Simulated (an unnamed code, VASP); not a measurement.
# MoS2: VASP beside the unnamed code

Wanted: the spread between two codes on one cell, functional and k mesh. The cell is taken from a series of runs on this material, whose earlier steps may have relaxed, scaled, displaced or heated it; both programs get it as it stands.

Program: the unnamed code. Level of theory: plane waves, with VASP 6.6.1 beside it; PBE with D3(BJ), spin-orbit coupling. Results are calculated unless marked as measured.

**1. Starting point**

The cell holds 6 atoms: 4 S and 2 Mo. Its edges and angles: a = 3.169 Å, b = 3.169 Å, c = 25.292 Å, α = 90.0°, β = 90.0°, γ = 120.0°. It derives from MoS2. Vacuum lies along c.

**2. The unnamed code: single point, PBE with D3(BJ), spin-orbit coupling**

The unnamed code runs on its fully relativistic PAW (standard-fr) files.

With cell and atoms fixed, the geometry can't cause a difference; cores, projectors, grids and the points listed under the comparison can.

input.yaml reads:

```yaml
crystal:
  lattice:
    - [3.1690000002, 0.0, 0.0]
    - [-1.5845000001, 2.7444345048, 0.0]
    - [0.0, 0.0, 25.292296]
  atoms:
    - { symbol: S, position: [0.3333333333, 0.6666666667, 0.6813482915] }
    - { symbol: Mo, position: [0.6666666667, 0.3333333333, 0.6195997196] }
    - { symbol: S, position: [0.3333333333, 0.6666666667, 0.5579153] }
    - { symbol: S, position: [0.6666666667, 0.3333333333, 0.4420847] }
    - { symbol: Mo, position: [0.3333333333, 0.6666666667, 0.3804002804] }
    - { symbol: S, position: [0.6666666667, 0.3333333333, 0.3186517085] }
kpoints:
  mp_grid: { grid: [18, 18, 1] }
  band_path:
    path:
      - [0.5, 0.0, 0.0]
      - [0.0, 0.0, 0.0]
      - [0.1666666666667, 0.1666666666667, 0.0]
      - [0.3333333333333, 0.3333333333333, 0.0]
      - [0.5, 0.0, 0.0]
    npoints: 11
scf:
  occupations: { method: fermi_dirac, width: 0.02 }
  n_extra_bands: 12
hamiltonian:
  xc: pbe
  pseudopotentials: { kind: paw_fr }
  dispersion: d3bj
output:
  forces: true
  write_potential: true
  volumetric_format: []
  efg: { contact_densities: true }
  fatbands: true
basis:
  ecutwfc: 600
magnetization:
  noncollinear: true
  spin_orbit: true
```

The run is started by

```sh
$ dft run input.yaml --threads 4 --pin off --max-ram 8192MiB --backend cpu --events-out ev --progress --plain --runs-dir out
```

Numbers of over 12 decimals in the logs are rounded to 6 here.

The program printed:

```text
scf.n_extra_bands = 12 over 52 filled bands (N_el = 52.0): the run solves 64 bands
Engine: dft, aarch64-unknown-linux-gnu
Pseudopotentials: kind: paw_fr
Pseudopotential: S, paw_fr, valence charge 6, recommended cutoff 420 eV (normal), S.paw#standard-fr
Pseudopotential: Mo, paw_fr, valence charge 14, recommended cutoff 420 eV (normal), Mo.paw#standard-fr
Functional definition: PBE
  parameter kappa = 0.804
  parameter beta = 0.066725
  exchange = pbe_x(kappa = kappa, mu = beta*pi^2/3)
  correlation = pbe_c(beta = beta)
non-collinear run that drives no moment, with spin-orbit: no starting moment large enough to seed its density (crystal.atoms[].spin), no starting occupations that ask for one, no magnetisation constraint and no magnetic field, so the semilocal B_xc is pinned to zero
Crystal: 6 atoms, lattice volume = 219.970 Å³
Basis set: ecut = 600 eV, 7385 PW (Γ), exchange–correlation on 54×54×432 points (8 copies of the dense FFT grid, shifted against one another)
Bands: 64, of which v1, the nominal top of the filled ones, is band 52 counted from 1 (51 counted from 0)
Symmetry: 12 space group operations + 12 with time reversal
Magnetic group: BNS 164.86 (UNI 1316), of the structure as read, at distance tolerance 6.0e-5 Å
k-points: 37 of 324
Projection manifold: j_resolved (fully-relativistic pseudo-atomic orbitals)
Non-local potential: S, projectors of the file, l = 0: 2, l = 1: 4, l = 2: 4
Non-local potential: Mo, projectors of the file, l = 0: 3, l = 1: 4, l = 2: 4, l = 3: 2
PAW form: soft (Blöchl's): semilocal exchange-correlation on the pseudo side does not see the compensation charge
PAW one-centre angular grid: S, 110 points (default); XC on 64 Gauss nodes
PAW one-centre angular grid: Mo, 590 points (default); XC on 64 Gauss nodes
Initial density: superposition of atomic densities (neutral atoms: chi_scale 0, normalization atom)
Initial wavefunctions: pseudopotential atomic-orbital guess
Functional: x = pbe(κ = 0.804, μ = 0.219515), c = pbe(β = 0.066725)
SCF iter   1: F=—  HF=-13533.059258 eV  |F-HF|=—  |Δ(HF+E_count)|=         —  Δρ=6.20e-2  dr2=1.30e1  dr2_m=0.00e0 (ungated)  ethr=3.10e-3  |M|=0.00e0 ∫|m|=0.00e0 μB  |m|>n=0.0e0 m-floor=0.0e0 τ_xc=0.0e0  β_m=0.30  ⟨swp⟩=8.2  Hψ=6569  notcnv=0
preconditioner: auto → none  [insulator: Δε(μ)=1.173 eV  Ē_g=8.629 eV  σ=0.020 eV  W_gap=1.00  n_scr=16 (ndim 8)  ℏωp=15.0 eV  f_vac=0.500  D(μ)=0.00/eV (n_scr^D=0)  ε∞_Penn≈4.0]
SCF iter   2: F=—  HF=-13531.278829 eV  |F-HF|=—  |Δ(HF+E_count)|=    1.78e0  Δρ=3.14e-2  dr2=7.32e0  dr2_m=0.00e0 (ungated)  ethr=3.10e-3  |M|=0.00e0 ∫|m|=0.00e0 μB  |m|>n=0.0e0 m-floor=0.0e0 τ_xc=0.0e0  β_m=0.25  ⟨swp⟩=3.9  Hψ=2863  notcnv=0  defer=186
SCF iter   3: F=—  HF=-13530.321172 eV  |F-HF|=—  |Δ(HF+E_count)|=   9.58e-1  Δρ=2.03e-2  dr2=8.37e-1  dr2_m=0.00e0 (ungated)  ethr=3.10e-3  |M|=0.00e0 ∫|m|=0.00e0 μB  |m|>n=0.0e0 m-floor=0.0e0 τ_xc=0.0e0  β_m=0.30  ⟨swp⟩=3.0  Hψ=2110  notcnv=0  defer=190
SCF iter   4: F=—  HF=-13530.166086 eV  |F-HF|=—  |Δ(HF+E_count)|=   1.55e-1  Δρ=8.49e-3  dr2=8.35e-2  dr2_m=0.00e0 (ungated)  ethr=1.61e-3  |M|=0.00e0 ∫|m|=0.00e0 μB  |m|>n=0.0e0 m-floor=0.0e0 τ_xc=0.0e0  β_m=0.47  ⟨swp⟩=2.2  Hψ=1757  notcnv=0  defer=200
SCF iter   5: F=—  HF=-13530.259321 eV  |F-HF|=—  |Δ(HF+E_count)|=   9.32e-2  Δρ=6.72e-3  dr2=1.15e0  dr2_m=0.00e0 (ungated)  ethr=1.61e-4  |M|=0.00e0 ∫|m|=0.00e0 μB  |m|>n=0.0e0 m-floor=0.0e0 τ_xc=0.0e0  β_m=0.47  ⟨swp⟩=4.9  Hψ=2872  notcnv=0  defer=214
SCF iter   6: F=—  HF=-13530.160894 eV  |F-HF|=—  |Δ(HF+E_count)|=   9.84e-2  Δρ=2.08e-3  dr2=3.57e-2  dr2_m=0.00e0 (ungated)  ethr=1.61e-4  |M|=0.00e0 ∫|m|=0.00e0 μB  |m|>n=0.0e0 m-floor=0.0e0 τ_xc=0.0e0  β_m=0.60  ⟨swp⟩=4.1  Hψ=2139  notcnv=0  defer=204
SCF iter   7: F=—  HF=-13530.157302 eV  |F-HF|=—  |Δ(HF+E_count)|=   3.59e-3  Δρ=1.77e-4  dr2=8.37e-5  dr2_m=0.00e0 (ungated)  ethr=6.87e-5  |M|=0.00e0 ∫|m|=0.00e0 μB  |m|>n=0.0e0 m-floor=0.0e0 τ_xc=0.0e0  β_m=0.65  ⟨swp⟩=2.6  Hψ=1664  notcnv=0  defer=200
SCF iter   8: F=—  HF=-13530.157482 eV  |F-HF|=—  |Δ(HF+E_count)|=   1.80e-4  Δρ=4.70e-5  dr2=3.58e-6  dr2_m=0.00e0 (ungated)  ethr=1.61e-7  |M|=0.00e0 ∫|m|=0.00e0 μB  |m|>n=0.0e0 m-floor=0.0e0 τ_xc=0.0e0  β_m=0.69  ⟨swp⟩=3.4  Hψ=2665  notcnv=0  defer=198
SCF iter   9: F=-13530.157482 eV  HF=-13530.157482 eV  |F-HF|=4.38e-9  |Δ(HF+E_count)|=   3.61e-7  Δρ=9.26e-6  dr2=7.03e-8  dr2_m=0.00e0 (ungated)  ethr=1.92e-10  |M|=0.00e0 ∫|m|=0.00e0 μB  |m|>n=0.0e0 m-floor=0.0e0 τ_xc=0.0e0  ⟨swp⟩=18.2  Hψ=12028  notcnv=0
SCF 1 converged in 9 iterations: F = -13530.157482 eV  dr2 = 7.03e-8
  greatest PAW one-centre occupation: 0.998 electrons in one spin orbital (limit 2), on the Mo atom at site 4 (counted from 0), in its partial waves of l = 0
NSCF: frozen V_eff on 45 k-points
WARN: The input density's exchange-correlation potential varies sharply where the density is thin. Do not read a vacuum level from v_tot or v_xc, or from such a field of the output density. On a cell that repeats whose density bears no net charge and no dipole along the vacuum's axis use v_es (v_loc + v_h of the components); under efield.dipole_correction with no amplitude use v_es + v_field, which holds any external [...]
SCF converged after 9 iterations
Magnetization: |M| = 0.0000 μB,  M = (+0.0000, +0.0000, +0.0000) μB
Absolute magnetization: 0.0000 μB (∫|m|)
  site 0: m = (+0.0000, +0.0000, +0.0000) μB, |m| = 0.0000 μB  (R = 0.99 Å)
  site 1: m = (+0.0000, +0.0000, +0.0000) μB, |m| = 0.0000 μB  (R = 0.99 Å)
  site 2: m = (+0.0000, +0.0000, +0.0000) μB, |m| = 0.0000 μB  (R = 0.99 Å)
  site 3: m = (+0.0000, +0.0000, +0.0000) μB, |m| = 0.0000 μB  (R = 0.99 Å)
  site 4: m = (+0.0000, +0.0000, +0.0000) μB, |m| = 0.0000 μB  (R = 0.99 Å)
  site 5: m = (+0.0000, +0.0000, +0.0000) μB, |m| = 0.0000 μB  (R = 0.99 Å)
Free energy (F): -13530.157482 eV
Harris-Foulkes:  -13530.157482 eV  (|F-HF|=4.38e-9)
Internal energy: -13530.157482 eV  (E = F + TS)
E sigma→0 (E₀):  -13530.157482 eV
Fermi energy:    3.046092 eV
--- Per-component energies (eV) ---
  E_band       = -743.940415
  E_kinetic    = 1312.199533
  E_local      = -40262.131924  (includes V_loc(G=0)·N_el)
  E_nonlocal   = 397.600310
  E_hartree    = 19462.522612
  E_xc         = -757.073303
  E_vxc        = -810.116150  (∫ρ·V_xc dr)
  E_paw        = -8805.010342  (= ΣΔE_a)
  E_vpaw       = -306.548575  (= ΣTr[D̂ρ^β])
  E_aug_tail   = -0.000001  (compensation charges beyond the density's cutoff)
  E_ewald      = 15123.968377
  E_disp       = -2.232745  (pairwise vdW)
  E_smearing   = -0.000000  (= −TS)
  E_closure    = 0.000000  (closes the sum)
  Σ components = -13530.157482   (vs F -13530.157482, Δ=0.00e0)
--- Forces (eV/Å), atoms counted from 1 ---
  atom   1  S      0.00000000     0.00000000     0.00102285
  atom   2  Mo     0.00000000     0.00000000     0.00036789
  atom   3  S      0.00000000     0.00000000    -0.00261248
  atom   4  S     -0.00000000    -0.00000000     0.00261248
  atom   5  Mo     0.00000000    -0.00000000    -0.00036789
  atom   6  S      0.00000000    -0.00000000    -0.00102285
  max |Σ_I F_I| component: 3.47e-18 eV/Å
--- PAW observables at the nuclei: V_zz in 10²¹ V/m², potentials from the cell's mean, atoms counted from 1 ---
  atom   1  S  V_zz =    -5.663551   η = 0.0000   by run symmetry: allowed
            electrostatic potential = -1627.729409 V   contact ρ = 19772.777622 e/Å³
  atom   2  Mo V_zz =    -7.653346   η = 0.0000   by run symmetry: allowed
            electrostatic potential = -6344.583554 V   contact ρ = 596229.627171 e/Å³
  atom   3  S  V_zz =    -5.183646   η = 0.0000   by run symmetry: allowed
            electrostatic potential = -1627.722099 V   contact ρ = 19773.014123 e/Å³
  atom   4  S  V_zz =    -5.183646   η = 0.0000   by run symmetry: allowed
            electrostatic potential = -1627.722099 V   contact ρ = 19773.014123 e/Å³
  atom   5  Mo V_zz =    -7.653346   η = 0.0000   by run symmetry: allowed
            electrostatic potential = -6344.583554 V   contact ρ = 596229.627171 e/Å³
  atom   6  S  V_zz =    -5.663551   η = 0.0000   by run symmetry: allowed
            electrostatic potential = -1627.729409 V   contact ρ = 19772.777622 e/Å³
--- Band table (eV; the first three rows and the last of 37) ---
  k-point 0: bands = [... 48 lower, 1.7431, 1.7431, 2.4836, 2.4836, 4.6713, 4.6713, 4.6931, 4.6931, ... 8 higher]
  k-point 1: bands = [... 48 lower, 1.7360, 1.7360, 2.4137, 2.4137, 4.6460, 4.6460, 4.6550, 4.6550, ... 8 higher]
  k-point 2: bands = [... 48 lower, 1.6936, 1.6936, 2.1890, 2.1890, 4.5050, 4.5050, 4.5401, 4.5401, ... 8 higher]
  k-point 36: bands = [... 48 lower, 1.8301, 1.8301, 2.0064, 2.0064, 3.6426, 3.6426, 3.6452, 3.6452, ... 8 higher]
```

Elapsed: 2.3 min, on 4 threads of Arm Neoverse V2, shared host; peak memory 2.4 GiB.

In the SCF lines HF is the Harris–Foulkes energy and dr2 the Hartree energy of the density residual, in eV; the loop may stop once dr2 is under the threshold and the program's other checks hold. Hψ counts applications of the Hamiltonian.

**3. VASP: single point, PBE with D3(BJ), spin-orbit coupling**

The same cell, functional, mesh and smearing now go to VASP, with its own data sets.

Lines of VASP's logs that name or quote its potential files are left out.

INCAR reads:

```
SYSTEM = MoS2
PREC = Accurate
ENCUT = 400
EDIFF = 1E-06
NELM = 200
ISMEAR = -1
SIGMA = 0.02
LREAL = .FALSE.
ALGO = Normal
GGA = PE
IVDW = 12
LNONCOLLINEAR = .TRUE.
MAGMOM = 0 0 0 0 0 0 0 0 0 0 0 0 0 0 0 0 0 0
NBANDS = 64
GGA_COMPAT = .FALSE.
LASPH = .TRUE.
LSORBIT = .TRUE.
LMAXMIX = 4
LORBIT = 11
LWAVE = .FALSE.
LCHARG = .FALSE.
ISIF = 2
EFERMI = MIDGAP
KPAR = 2
```

POSCAR reads:

```
MoS2
1.0
    3.1690000002      0.0000000000      0.0000000000
   -1.5845000001      2.7444345048      0.0000000000
    0.0000000000      0.0000000000     25.2922960000
S Mo
4 2
Direct
    0.3333333332      0.6666666666      0.6813482915
    0.3333333332      0.6666666666      0.5579153000
    0.6666666666      0.3333333332      0.4420847000
    0.6666666666      0.3333333332      0.3186517085
    0.6666666666      0.3333333332      0.6195997196
    0.3333333332      0.6666666666      0.3804002804
```

KPOINTS reads:

```
Automatic mesh
0
Gamma
18 18 1
0 0 0
```

The projector-augmented-wave data sets are S and Mo_sv (PBE family, release 64).

The run is started by

```sh
$ mpirun -np 2 vasp_ncl
```

The program printed:

```text
[banner, memory and clock lines left out]
running    2 mpi-ranks, on    1 nodes
 distrk:  each k-point on    1 cores,    2 groups
 distr:  one band on    1 cores,    1 groups

 POSCAR found type information on POSCAR S Mo
 POSCAR found :  2 types and       6 ions
 LDA part: xc-table for (Slater+PW92), standard interpolation
 POSCAR, INCAR and KPOINTS ok, starting setup
 FFT: planning ... GRIDC
 FFT: planning ... GRID_SOFT
 FFT: planning ... GRID
 WAVECAR not read
 entering main loop
       N       E                     dE             d eps       ncg     rms          rms(c)
DAV:   1     0.395338578185E+03    0.39534E+03   -0.25109E+04  5976   0.114E+03
DAV:   2    -0.148833829733E+02   -0.41022E+03   -0.39950E+03  5848   0.312E+02
DAV:   3    -0.454698167089E+02   -0.30586E+02   -0.30034E+02  5608   0.766E+01
DAV:   4    -0.467614602604E+02   -0.12916E+01   -0.12843E+01  6400   0.147E+01
DAV:   5    -0.467944546791E+02   -0.32994E-01   -0.32920E-01  6112   0.234E+00    0.344E+01
DAV:   6    -0.446010700250E+02    0.21934E+01   -0.19765E+01  5256   0.246E+01    0.132E+01
DAV:   7    -0.442460233665E+02    0.35505E+00   -0.91472E+00  5240   0.165E+01    0.841E+00
DAV:   8    -0.438251171177E+02    0.42091E+00   -0.15980E+00  5576   0.738E+00    0.288E+00
DAV:   9    -0.438432144418E+02   -0.18097E-01   -0.22488E-01  6208   0.217E+00    0.152E+00
DAV:  10    -0.438275126759E+02    0.15702E-01   -0.66150E-02  5744   0.151E+00    0.412E-01
DAV:  11    -0.438274400432E+02    0.72633E-04   -0.42276E-03  6024   0.329E-01    0.243E-01
DAV:  12    -0.438269485546E+02    0.49149E-03   -0.77936E-04  5624   0.136E-01    0.856E-02
DAV:  13    -0.438269340093E+02    0.14545E-04   -0.79687E-05  6200   0.406E-02    0.549E-02
DAV:  14    -0.438269153853E+02    0.18624E-04   -0.13434E-04  5512   0.500E-02    0.139E-02
[...]
DAV:  18    -0.438271102757E+02   -0.26078E-04   -0.17810E-06  4096   0.476E-03    0.279E-03
DAV:  19    -0.438271403207E+02   -0.30045E-04   -0.33122E-06  4040   0.379E-03    0.198E-03
DAV:  20    -0.438271448731E+02   -0.45524E-05   -0.11395E-06  3840   0.262E-03    0.189E-03
DAV:  21    -0.438271647509E+02   -0.19878E-04   -0.68928E-07  3448   0.232E-03    0.899E-04
DAV:  22    -0.438271699827E+02   -0.52319E-05   -0.14740E-07  3416   0.996E-04    0.582E-04
DAV:  23    -0.438271773750E+02   -0.73923E-05   -0.34236E-07  3624   0.109E-03    0.255E-04
DAV:  24    -0.438271811251E+02   -0.37500E-05   -0.18306E-07  3416   0.808E-04    0.184E-04
DAV:  25    -0.438271818383E+02   -0.71323E-06   -0.26661E-08  2976   0.415E-04
   1 F= -.46059644E+02 E0= -.46059644E+02  d E =-.533721E-14  mag=     0.0000     0.0000     0.0000
```

(Continued in part 2 of 2.)

[Lines on the potential files, build, host, timing and source positions are cut from VASP's logs without a mark.]

[Logs are printed without paths, hosts, clocks, repeated set-up lines and the standing remarks that a program may print on its own settings, such as how far it seeks lower states.]

[Hosts, paths, dates, database ids (printed as entryN), source tags and the programs' standing remarks are cut or masked in the printed files.]

[VASP runs that did not converge can be left out without a line of their own.]
